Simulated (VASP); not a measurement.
# AlAs: on-the-fly training of a machine-learned force field

AlAs, F-43m (no. 216), 24 atoms in the cell. PBE, machine-learned force field (on-the-fly training); PAW potentials As, Al (PBE set).

Atoms in the training cell: 24; Temperature the field is meant for (K): 700; Ensemble of the training: NVT, Langevin, temperature ramp.

## Input

INCAR:
```
SYSTEM = AlAs
PREC = Normal
ENCUT = 320
EDIFF = 1E-6
ISMEAR = 0
SIGMA = 0.05
ALGO = Normal
LREAL = Auto
LASPH = .TRUE.
NELM = 80
NELMIN = 4
LWAVE = .FALSE.
LCHARG = .FALSE.
GGA = PE
KPAR = 4
NCORE = 2
IBRION = 0
NSW = 3000
POTIM = 2
TEBEG = 350
TEEND = 910
ISYM = 0
MDALGO = 3
LANGEVIN_GAMMA = 10 10
ISIF = 2
RANDOM_SEED = 974931 0 0
ML_LMLFF = .TRUE.
ML_MODE = train
NWRITE = 0
ML_MCONF = 600
ML_MB = 1200
```

KPOINTS:
```
k-points
0
Monkhorst-Pack
  2 2 2
```

POSCAR:
```
AlAs
1.0
    0.000000000000      5.660800000000      5.660800000000
    5.660800000000      0.000000000000      5.660800000000
    8.491200000000      8.491200000000      0.000000000000
As Al
12 12
Direct
    0.370915122284      0.376452441077      0.243365146980
    0.379373804199      0.371788996811      0.588444926613
    0.377737843075      0.380198269532      0.909296070860
    0.361245709452      0.875681982775      0.261096949134
    0.389633091091      0.862517302216      0.584883896623
    0.377571435183      0.860099290084      0.914360967640
    0.871968461520      0.370470981262      0.248572708643
    0.868609229966      0.375143265179      0.587148072406
    0.868519612647      0.364065639917      0.926850797936
    0.870245341005      0.877919350647      0.246239675461
    0.881742280595      0.867856160533      0.578984680771
    0.868959621866      0.876841074179      0.913288791044
   -0.000207183324      0.002589734191     -0.009437971242
    0.015878852962     -0.008283590923      0.331016906319
    0.006191151079     -0.017868475425      0.664462133081
   -0.010481848939      0.489406066842      0.007296209020
    0.004979683212      0.505216761091      0.328206096560
    0.004348409815      0.484003348632      0.668982833507
    0.504979237987      0.010376167139     -0.009258392277
    0.513277818235     -0.006474012634      0.341664414502
    0.496762358359     -0.003191960563      0.674765476571
    0.505426087563      0.490370788160      0.005924643818
    0.502115567594      0.504341645092      0.331772986982
    0.502410939877      0.500158111444      0.663982763155
```

Commands:
```
cat potpaw_PBE.64/As/POTCAR potpaw_PBE.64/Al/POTCAR > POTCAR
# POSCAR: the crystal's sites, moved at random by about 0.06 A along each axis
mpirun -np 8 vasp_std > vasp.out
cp ML_ABN ../ML_AB.train
```

## Result

- MD steps with a DFT calculation: 142
- MD steps: 3000
- Force error on the training data while learning (meV/Å): 57.1
- Energy error on the training data while learning (meV/atom): 1.408
- Last threshold of the force error (eV/Å): 0.1285

Errors on the training data as learning went on:

| MD step | Energy (meV/atom) | Forces (meV/Å) | Stress (kbar) |
|---|---|---|---|
| 1 | 0.447 | 39.3 | 179.74 |
| 4 | 0.218 | 120.1 | 0.26 |
| 7 | 0.181 | 85.9 | 0.50 |
| 11 | 0.260 | 68.3 | 1.15 |
| 26 | 0.882 | 71.8 | 1.70 |
| 118 | 0.832 | 86.8 | 1.83 |
| 205 | 1.017 | 86.2 | 2.54 |
| 492 | 1.528 | 77.6 | 2.75 |
| 705 | 1.065 | 72.6 | 2.77 |
| 1046 | 1.228 | 73.5 | 2.84 |
| 1299 | 1.113 | 74.6 | 2.92 |
| 1950 | 1.117 | 64.9 | 2.94 |
| 2321 | 1.201 | 56.4 | 2.92 |
| 2881 | 1.408 | 57.1 | 2.87 |

DFT calculations in each fifth of the run: 65, 24, 23, 23, 7.

ML_LOGFILE:
```
ML_LOGFILE 0.2.5

* MEMORY INFORMATION ********************

Estimated memory consumption for ML force field generation (MB):

Persistent allocations for force field  :    178.0
|
|-- CMAT for basis  :     25.9
|-- SINV for basis  :      6.5
|-- FMAT for basis  :    121.4
|-- DESC for basis  :      3.1
|-- DESC product matrix  :      3.3

Persistent allocations for ab initio data     :      1.3
|
|-- Ab initio data  :      1.3
|-- Ab initio data (new)  :      0.1

Temporary allocations for sparsification  :     62.4
|
|-- SVD matrices  :     62.3

Other temporary allocations  :     18.3
|
|-- Descriptors  :      3.5
|-- Regression  :     10.9
|-- Prediction  :      3.9

Total memory consumption  :    266.5

********************

* MACHINE LEARNING SETTINGS ********************

General settings
------------------------------------------------------------
Machine learning operation mode in strings (supertag)  :         train (I) ML_MODE
Machine learning operation mode  :             0     ML_ISTART
Machine learning force field type  :        kernel     ML_TYPE
Controls the verbosity of the output at each MD step when machine learning is used  :             1     ML_OUTPUT_MODE
[... 444 lines left out ...]

Program part                                         system clock (sec)       cpu time (sec)
---------------------------------------------------|--------------------|-------------------
Setup (file I/O, parameters,...)                   |              0.202 |              0.187
Descriptor and design matrix                       |              9.090 |              8.775
Sparsification of configurations                   |              1.164 |              1.130
Regression                                         |              2.086 |              2.018
Prediction                                         |             23.332 |             22.588
---------------------------------------------------|--------------------|-------------------
TOTAL                                              |             35.875 |             34.698

********************
```

Limits: These errors are on the data that the field was fitted to, not on fresh structures.

VASP 6.6.1 took 800 s on 8 cores (Intel Xeon 6975P-C (Granite Rapids)), a shared host.
